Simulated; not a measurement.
**WN: relaxation and properties**

This session takes WN and sets out to find the equilibrium cell, see whether it has a gap, which orbitals make up the states near it and how charge is shared and compare with the cell as listed.

Method: DFT PBE, scalar-relativistic, plane waves, PAW.

## (1) Starting point

The structure is cubic, space group Fm-3m (No. 225). Conventional cell: a = 4.130 Å, b = 4.130 Å, c = 4.130 Å, α = 90.00°, β = 90.00°, γ = 90.00°. W (site symmetry m-3m) is surrounded by 6 N at 2.06 Å. N (site symmetry m-3m) has 6 W at 2.06 Å as nearest neighbours.

Coordinates:

```cif
data_structure
_symmetry_space_group_name_H-M 'Fm-3m'
_symmetry_Int_Tables_number 225
_cell_length_a 4.1300
_cell_length_b 4.1300
_cell_length_c 4.1300
_cell_angle_alpha 90.000
_cell_angle_beta 90.000
_cell_angle_gamma 90.000
_cell_volume 70.44
loop_
_atom_site_label
_atom_site_type_symbol
_atom_site_symmetry_multiplicity
_atom_site_Wyckoff_symbol
_atom_site_fract_x
_atom_site_fract_y
_atom_site_fract_z
_atom_site_occupancy
W1 W 4 a 0.00000 0.00000 0.00000 1
N1 N 4 b 0.50000 0.00000 0.00000 1
```

Source of the structure: the Crystallography Open Database.

## (2) Probe: one point at the start

File input.yaml:

```yaml
crystal:
  lattice:
    - [0.0, 2.065, 2.065]
    - [2.065, 0.0, 2.065]
    - [2.065, 2.065, 0.0]
  atoms:
    - { symbol: W, position: [0.0, 0.0, 0.0] }
    - { symbol: "N", position: [0.5, 0.5, 0.5] }
basis:
  ecutwfc: 420
kpoints:
  mp_grid: { grid: [8, 8, 8] }
hamiltonian:
  xc: pbe
scf:
  occupations: { method: gaussian, width: 0.1 }
output:
  forces: true
  stress: true
  eigenvalues: true
```

Launch:

```sh
> dft run input.yaml --threads 1 --pin off --max-ram 2560MiB --backend cpu --events-out ev --progress --plain --runs-dir out
```

What it wrote (excerpt; [...] marks lines left out):

```text
Warning: RAYON_NUM_THREADS=1 ignored (pool sized by the plan → 1); use --threads N
[...]
Pseudopotentials: kind: paw
Pseudopotential: W, paw, valence charge 14, recommended cutoff 420 eV (normal), W.paw
Pseudopotential: N, paw, valence charge 5, recommended cutoff 420 eV (normal), N.paw
Functional definition: PBE
[...]
Crystal: 2 atoms, lattice volume = 17.611 Å³
Basis set: ecut = 420 eV, 331 PW (Γ), exchange–correlation on 40×40×40 points (8 copies of the dense FFT grid, shifted against one another)
Bands: 14, of which v1, the nominal top of the filled ones, is band 10 counted from 1 (9 counted from 0)
Symmetry: 48 space group operations
Space group: Fm-3m (ITA 225), of the structure as read, at distance tolerance 2.6e-5 Å
[...]
SCF converged after 6 iterations
Free energy (F): -10767.544412 eV
[...]
E sigma→0 (E₀):  -10767.543815 eV
Entropy (-TS):   -0.001195 eV (-0.598 meV/atom)
Fermi energy:    27.104276 eV
[...]
--- Forces (eV/Å), atoms counted from 1 ---
  atom   1  W     -0.00000000     0.00000000     0.00000000
  atom   2  N      0.00000000    -0.00000000    -0.00000000
[...]
--- Stress (GPa, compression-positive) ---
       78.903612       0.000000       0.000000
        0.000000      78.903612      -0.000000
       -0.000000      -0.000000      78.903612
  P = ⅓ Tr σ = 78.9036 GPa (789.036 kbar)
--- Band table (eV; the first three rows and the last of 29) ---
  k-point 0: bands = ["-48.6484", "-12.6156", "-12.6156", "-12.6156", "6.1859", "22.3686", "22.3686", "22.3686", "23.2397", "23.2397", "23.2397", "25.6507", "25.6507", "29.7988"]
[...]
```

It took 0.73 s on 1 thread of Arm Neoverse V1, shared host; peak memory 0.25 GiB.

The probe gives pressure 78.9 GPa, largest force 0.00 eV/Å, gap on this mesh none (metal). With stress or forces this large, a rough relaxation on a coarse mesh goes ahead of the careful one.

(Continued in part 2 of 3.)
